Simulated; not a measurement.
# YbFe₂: levels along high-symmetry lines

```
Yb Fe
1.0
     0.00000    3.61550    3.61550
     3.61550    0.00000    3.61550
     3.61550    3.61550    0.00000
Yb Fe
2 4
Cartesian
  3.6155 3.6155 3.6155
  5.4232 5.4232 5.4232
  0.9039 0.9039 0.9039
  0.9039 2.7116 2.7116
  2.7116 2.7116 0.9039
  2.7116 0.9039 2.7116
```

Atoms are numbered in the order listed.

The cell is COD entry 1523019, as deposited and not checked against the literature; nothing was relaxed.

Where the f shell is localised, expect the real compound to differ from this run without U.

The magnetic state is the one reached from the start moments; no search over orders was made, so it needn't be the ground state.

Spin–orbit coupling is left out, though it moves levels of the heavy atoms by tenths of an eV or more.

The calculation used DFT, PBE, all-electron LAPW, scalar-relativistic.

Settings: a Γ-centred 7×7×7 k mesh, Fermi–Dirac smearing of 0.05 eV, basis error target 1 meV/atom, spin-polarised from start moments Fe3 3, Fe4 3, Fe5 3, Fe6 3 μB, ending with a cell moment of 7.31 μB.

Points in fractions of the reciprocal vectors of this cell: Γ (0, 0, 0), X (0.5, 0, 0.5), U (0.625, 0.25, 0.625), K (0.375, 0.375, 0.75), L (0.5, 0.5, 0.5), W (0.5, 0.25, 0.75). The path joins them by straight lines in the order Γ–X–U–K–Γ–L–W–X; legs that retrace an earlier one aren't tabulated. Energies are in eV from the Fermi level.

Q: Metal or insulator at this level of theory?

A: No gap opens: metallic or semimetallic.

Q: Tabulate bands 59 to 64 of the spin-down channel, counted from the lowest band of the run, along the path.

A: 
```csv
k (1/Å),point,band 59,band 60,band 61,band 62,band 63,band 64
0.00,Γ,0.06,0.06,0.67,0.67,0.67,1.01
0.22,,-0.03,0.08,0.25,0.39,0.39,0.82
0.43,,-0.21,-0.17,-0.08,0.04,0.04,0.12
0.65,,-0.23,-0.23,-0.19,-0.13,-0.13,-0.08
0.87,X,-0.18,-0.18,-0.11,-0.11,-0.11,-0.11
0.95,,-0.19,-0.18,-0.11,-0.11,-0.10,-0.09
1.02,,-0.18,-0.18,-0.11,-0.08,-0.06,-0.06
1.10,,-0.18,-0.13,-0.12,-0.07,-0.04,0.00
1.18,U,-0.17,-0.13,-0.09,-0.07,-0.04,0.08
1.31,,-0.18,-0.13,-0.12,-0.04,-0.02,0.08
1.44,,-0.19,-0.14,-0.12,-0.02,-0.01,0.09
1.58,,-0.18,-0.13,-0.12,-0.04,-0.02,0.08
1.71,K,-0.17,-0.13,-0.09,-0.07,-0.04,0.08
1.94,,-0.23,-0.17,-0.16,-0.16,0.02,0.22
2.17,,-0.23,-0.11,-0.11,-0.04,0.19,0.20
2.40,,-0.06,0.10,0.26,0.31,0.37,0.73
2.63,Γ,0.06,0.06,0.67,0.67,0.67,1.01
2.82,,0.03,0.03,0.35,0.43,0.43,0.86
3.01,,-0.12,-0.12,-0.08,0.18,0.18,0.25
3.19,,-0.23,-0.21,-0.21,-0.19,0.03,0.03
3.38,L,-0.24,-0.23,-0.14,-0.14,-0.10,-0.10
3.54,,-0.23,-0.21,-0.13,-0.13,-0.11,-0.10
3.69,,-0.19,-0.17,-0.16,-0.12,-0.06,-0.04
3.84,,-0.19,-0.14,-0.12,-0.02,-0.01,0.09
4.00,W,-0.19,-0.19,-0.05,-0.05,0.17,0.17
4.11,,-0.19,-0.19,-0.06,-0.06,0.12,0.12
4.21,,-0.19,-0.19,-0.08,-0.08,0.01,0.01
4.32,,-0.19,-0.19,-0.10,-0.10,-0.08,-0.08
4.43,X,-0.18,-0.18,-0.11,-0.11,-0.11,-0.11
```

The run behind this (6 atoms in its input) took 2.9 min of wall time on 2 threads (processor not recorded). The program was a development build.
